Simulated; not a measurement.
**GdRh (Pm-3m): couplings from the magnetic force theorem**

```
Gd Rh
1.0
     3.43500    0.00000    0.00000
     0.00000    3.43500    0.00000
     0.00000    0.00000    6.87000
Gd Rh
2 2
Direct
  0.00000 0.00000 0.00000
  0.00000 0.00000 0.50000
  0.50000 0.50000 0.25000
  0.50000 0.50000 0.75000
```

The geometry is a structure as deposited in COD, repeated to hold the magnetic orders, held fixed and not relaxed.

Settings: PBE, 9×9×5 k mesh, Fermi–Dirac smearing of 0.025 eV. PAW means the program on its default frozen-core files. Site moments are integrated in spheres about the atoms. Start moments (μB): Gd1 7, Gd2 -7.

Site moments (μB): Gd1 6.95, Gd2 -6.95, Rh3 0.00, Rh4 0.00. Cell moment 0.00 μB.

Couplings come from the force theorem (directions of the magnetic atoms constrained, all else relaxed) on a 9×9×5 mesh, with E = −Σ J e_i·e_j over ordered pairs of unit vectors, so positive J favours parallel moments.

```
                   pair  count  J PAW (meV)
Gd1–Gd at 3.44 Å, set 1      4        +0.09
Gd1–Gd at 3.44 Å, set 2      2        +0.10
Gd1–Gd at 4.86 Å, set 1      4        -0.15
Gd1–Gd at 4.86 Å, set 2      8        -0.18
       Gd1–Gd at 5.95 Å      8        +0.07
Gd1–Gd at 6.87 Å, set 1      4        +0.07
Gd1–Gd at 6.87 Å, set 2      2        +0.13
Gd1–Gd at 7.68 Å, set 1      8        +0.01
Gd1–Gd at 7.68 Å, set 2      8         0.00
Gd1–Gd at 7.68 Å, set 3      8        +0.02
       Gd1–Gd at 8.41 Å     24         0.00
Gd1–Gd at 9.72 Å, set 1      4         0.00
Gd1–Gd at 9.72 Å, set 2      8        +0.01
```

Pairs at one distance with different couplings are listed as sets.

The program reports that this state isn't the lowest of its own couplings. The gain of the softest rotation is smaller than what its band sum leaves out of a whole turn, though, so more bands could change its sign.

The couplings come from one mesh, and their convergence in k wasn't tested.

Without U a semilocal functional puts the f levels too near the Fermi level, which can change moments and the order of magnetic states; site and cell moments are spin moments. The runs typed with the search for lower states off end where their start leads. Spin–orbit coupling is left out although heavy atoms are present. With open f shells a run can end in a state that isn't the lowest. These are results for the start and cell typed. The real compound can order otherwise, in a larger cell, or not at all, since semilocal functionals at zero temperature often overstate magnetism.

The run behind this (4 atoms in its input) took 4.8 min on 2 threads of Arm Neoverse V2, with a peak memory of 1.7 GiB. Command: `dft run input.yaml --threads 2 --pin off --max-ram 6144MiB --backend cpu --events-out ev --progress --plain --runs-dir out`. The host was shared, so the time is rough. The program was a development build.
